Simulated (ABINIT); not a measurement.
# Si (I4_1/amd) in ABINIT: further runs, part 2 of 2

ABINIT 10.8.3 (patched build).

## Step 5: Relaxation of cell and atoms, LDA

Input file run.abi:

```
# Pseudopotentials
pp_dirpath "./"
pseudos "Si.upf"

# Structure
acell 3*1.0 Angstrom
rprim
    -2.3713723045     2.3713723045     1.3292653899
     2.3713723045    -2.3713723045     1.3292653899
     2.3713723045     2.3713723045    -1.3292653899
ntypat 1
znucl 14
natom 2
typat 1 1
chkprim 0
chksymtnons 0
tolsym 1.0e-6
xred
            1/2            1/2            0.0
            1/4            3/4            1/2

# Plane-wave basis
ecut 16.0
ecutsm 0.5

# k points
kptopt 1
ngkpt 8 8 8
nshiftk 1
shiftk 0.0 0.0 0.0

# Exchange and correlation
ixc 7

# Bands and occupations
nband 8
occopt 3
tsmear 0.05 eV

# SCF cycle
nstep 80
tolvrs 1.0e-12

# Output
iomode 3
prteig 0
prtebands 0
prtwf 0
prtden 0

# Relaxation
ionmov 2
optcell 2
ntime 50
tolmxf 2.0e-5
dilatmx 1.08
```

Potentials or basis: PseudoDojo NC SR LDA v0.4.1 standard.

Command:

```bash
abinit run.abi > log 2>&1
```

run.abo:

```text
.Version 10.8.3 of ABINIT
 Symmetries : space group I4_1/a m d (#141); Bravais tI (body-center tetrag.)
================================================================================
 Values of the parameters that define the memory need of the present run
     intxc =       0    ionmov =       2      iscf =       7    lmnmax =       6
     lnmax =       6     mgfft =      30  mpssoang =       3    mqgrid =    3001
     natom =       2  nloc_mem =       1    nspden =       1   nspinor =       1
    nsppol =       1      nsym =      16    n1xccc =    2501    ntypat =       1
    occopt =       3   xclevel =       1
       mpw =         793          nfft =       27000          nkpt =          59
================================================================================
================================================================================

--------------------------------------------------------------------------------
------------- Echo of variables that govern the present computation ------------
--------------------------------------------------------------------------------
 -outvars: echo values of preprocessed input variables --------
            acell      1.8897261259E+00  1.8897261259E+00  1.8897261259E+00 Bohr
              amu      2.80855000E+01
          chkprim           0
      chksymtnons           0
          dilatmx      1.08000000E+00
             ecut      1.60000000E+01 Hartree
           ecutsm      5.00000000E-01 Hartree
           ionmov           2
                       outvar_i_n : Printing only first  50 k-points.
              ixc           7
                       outvar_i_n : Printing only first  50 k-points.
         kptrlatt        8    0    0      0    8    0      0    0    8
          kptrlen      4.01911606E+01
            natom           2
            nband           8
            ngfft          30      30      30
             nkpt          59
            nstep          80
             nsym          16
            ntime          50
           ntypat           1
                       prtocc : prtvol=0, do not print more k-points.
           occopt           3
          optcell           2
           prtden           0
        prtebands           0
           prteig           0
            prtwf           0
            rprim     -2.3713723045E+00  2.3713723045E+00  1.3292653899E+00
                       2.3713723045E+00 -2.3713723045E+00  1.3292653899E+00
                       2.3713723045E+00  2.3713723045E+00 -1.3292653899E+00
          spgroup         141
           tolmxf      2.00000000E-05
           tolsym      1.00000000E-06
           tolvrs      1.00000000E-12
           tsmear      1.83746611E-03 Hartree
            typat      1  1
                       outvars : Printing only first  50 k-points.
           xangst      4.7677175149E-17 -8.8694727313E-18  1.3292653899E+00
                       2.3713723045E+00  1.0336428268E-16  6.6463269495E-01
            xcart      9.0096803489E-17 -1.6760874343E-17  2.5119475356E+00
                       4.4812441981E+00  1.9533018547E-16  1.2559737678E+00
             xred      5.0000000000E-01  5.0000000000E-01  8.1825410426E-18
                       2.5000000000E-01  7.5000000000E-01  5.0000000000E-01
            znucl       14.00000

================================================================================

 chkinp: Checking input parameters for consistency.

================================================================================
== DATASET  1 ==================================================================

[... 21 lines left out ...]

 getcut : COMMENT -
  Note that boxcut > 2.2 ; recall that boxcut=Gcut(box)/Gcut(sphere) = 2
  is sufficient for exact treatment of convolution.
  Such a large boxcut is a waste : you could raise ecut
  e.g. ecut=   23.893173 Hartrees makes boxcut=2

--- Pseudopotential description ------------------------------------------------
- pspini: atom type   1  psp file is ./Si.upf
  14.00000   4.00000  180309                  znucl, zion, pspdat
12 -1012 2 -1 1510                            pspcod,pspxc,lmax,lloc,mmax
     nproj     2     2     2

   1.06720633E+02                                ecore*ucvol(ha*bohr**3)
--------------------------------------------------------------------------------

================================================================================

=== [ionmov= 2] Broyden-Fletcher-Goldfarb-Shanno method (forces)
================================================================================

--- Iteration: ( 1/50) Internal Cycle: (1/1)
--------------------------------------------------------------------------------

---SELF-CONSISTENT-FIELD CONVERGENCE--------------------------------------------
[... 460 lines left out ...]
 Difference of energy with previous step (new-old):
           Absolute (Ha)=-3.90114E-07
           Relative     =-4.58443E-08

 At Broyd/MD step   5, gradients are converged :
  max grad (force/stress) = 1.2173E-05 < tolmxf= 2.0000E-05 ha/bohr (free atoms)

================================================================================

 ----iterations are completed or convergence reached----

 Mean square residual over all n,k,spin=   72.383E-12; max=  13.770E-09
 reduced coordinates (array xred) for    2 atoms
       0.500000000000      0.500000000000      0.000000000000
       0.250000000000      0.750000000000      0.500000000000
 rms dE/dt=  0.0000E+00; max dE/dt=  0.0000E+00; dE/dt below (all hartree)
    1       0.000000000000      0.000000000000      0.000000000000
    2       0.000000000000      0.000000000000      0.000000000000

 cartesian coordinates (angstrom) at end:
    1      0.00000000000000    -0.00000000000000     1.33076587484784
    2      2.36169010242768     0.00000000000000     0.66538293742392

 cartesian forces (hartree/bohr) at end:
    1     -0.00000000000000    -0.00000000000000    -0.00000000000000
    2     -0.00000000000000    -0.00000000000000    -0.00000000000000
 frms,max,avg= 0.0000000E+00 0.0000000E+00   0.000E+00  0.000E+00  0.000E+00 h/b

 cartesian forces (eV/Angstrom) at end:
    1     -0.00000000000000    -0.00000000000000    -0.00000000000000
    2     -0.00000000000000    -0.00000000000000    -0.00000000000000
 frms,max,avg= 0.0000000E+00 0.0000000E+00   0.000E+00  0.000E+00  0.000E+00 e/A
 length scales=  6.794110265726  6.794110265726  6.794110265726 bohr
              =  3.595288318545  3.595288318545  3.595288318545 angstroms
 Fermi (or HOMO) energy (hartree) =   0.29576   Average Vxc (hartree)=  -0.40000
 Eigenvalues (hartree) for nkpt=  59  k points:
 kpt#   1, nband=  8, wtk=  0.00195, kpt=  0.0000  0.0000  0.0000 (reduced coord)
  -0.21742    0.20569    0.20569    0.23211    0.35302    0.56959    0.62306    0.62926
      occupation numbers for kpt#   1
   2.00000    2.00000    2.00000    2.00000    0.00000    0.00000    0.00000    0.00000
 prteigrs : prtvol=0 or 1, do not print more k-points.

--- !EnergyTerms
iteration_state     : {dtset: 1, itime: 5, icycle: 1, }
comment             : Components of total free energy in Hartree
kinetic             :  3.17026481000808E+00
hartree             :  8.81703050718401E-02
xc                  : -3.15656607321837E+00
Ewald energy        : -9.84458607550460E+00
psp_core            :  5.32652936539985E-01
local_psp           : -5.94167356828215E-01
non_local_psp       :  1.29502964353909E+00
internal            : -8.50920181039218E+00
'-kT*entropy'       : -3.50181867755409E-04
total_energy        : -8.50955199225993E+00
total_energy_eV     : -2.31556706041642E+02
band_energy         :  7.34591863396468E-01
...

 Cartesian components of stress tensor (hartree/bohr^3)
  sigma(1 1)= -6.37882647E-08  sigma(3 2)=  0.00000000E+00
  sigma(2 2)= -6.37882647E-08  sigma(3 1)=  0.00000000E+00
  sigma(3 3)= -1.21725864E-07  sigma(2 1)=  0.00000000E+00

-Cartesian components of stress tensor (GPa)         [Pressure=  2.4449E-03 GPa]
- sigma(1 1)= -1.87671554E-03  sigma(3 2)=  0.00000000E+00
- sigma(2 2)= -1.87671554E-03  sigma(3 1)=  0.00000000E+00
- sigma(3 3)= -3.58129857E-03  sigma(2 1)=  0.00000000E+00

== END DATASET(S) ==============================================================
================================================================================

 -outvars: echo values of variables after computation  --------
            acell      6.7941102657E+00  6.7941102657E+00  6.7941102657E+00 Bohr
           etotal     -8.5095519923E+00
            fcart     -0.0000000000E+00 -0.0000000000E+00 -0.0000000000E+00
                      -0.0000000000E+00 -0.0000000000E+00 -0.0000000000E+00
            rprim     -6.5688475949E-01  6.5688475949E-01  3.7014162897E-01
                       6.5688475949E-01 -6.5688475949E-01  3.7014162897E-01
                       6.5688475949E-01  6.5688475949E-01 -3.7014162897E-01
           strten     -6.3788264676E-08 -6.3788264676E-08 -1.2172586415E-07
                       0.0000000000E+00  0.0000000000E+00  0.0000000000E+00
           xangst      4.6523009766E-17 -7.8737573802E-18  1.3307658748E+00
                       2.3616901024E+00  1.0390175286E-16  6.6538293742E-01
             xred      5.0000000000E-01  5.0000000000E-01  8.1825410426E-18
                       2.5000000000E-01  7.5000000000E-01  5.0000000000E-01
 Calculation completed.
```

Wall time 31 s (1 thread of Arm Neoverse V2, shared host); peak memory 0.06 GiB.

Results:

| Quantity | Value |
| --- | --- |
| Free energy | -231.5567 eV |
| Relaxed volume | 14.84 Å³/atom |
| Relaxed cell | a = 3.595 Å, b = 3.595 Å, c = 3.595 Å, α = 97.87°, β = 97.87°, γ = 136.55° |
| Space group after relaxing (to 0.05 Å) | I4_1/amd (No. 141) |
| Energy gained by relaxing | 0.5 meV/atom |
| Ionic steps | 5 |
| Pressure after relaxing | 0.0 GPa |
| Band gap on the k mesh | none (metal or under the smearing width) |

Step by step:
```csv
step,energy change (eV),largest force (eV/Å),pressure (GPa),volume (Å³)
1,0.0000,0.0000,-0.93,29.90
2,-0.0006,0.0000,-0.57,29.82
3,-0.0010,0.0000,0.06,29.67
4,-0.0010,0.0000,0.05,29.67
5,-0.0010,0.0000,0.00,29.69
```

Final structure:
```
Si
1.0
    -2.36169    2.36169    1.33077
     2.36169   -2.36169    1.33077
     2.36169    2.36169   -1.33077
Si
2
Direct
  0.50000 0.50000 0.00000
  0.25000 0.75000 0.50000
```
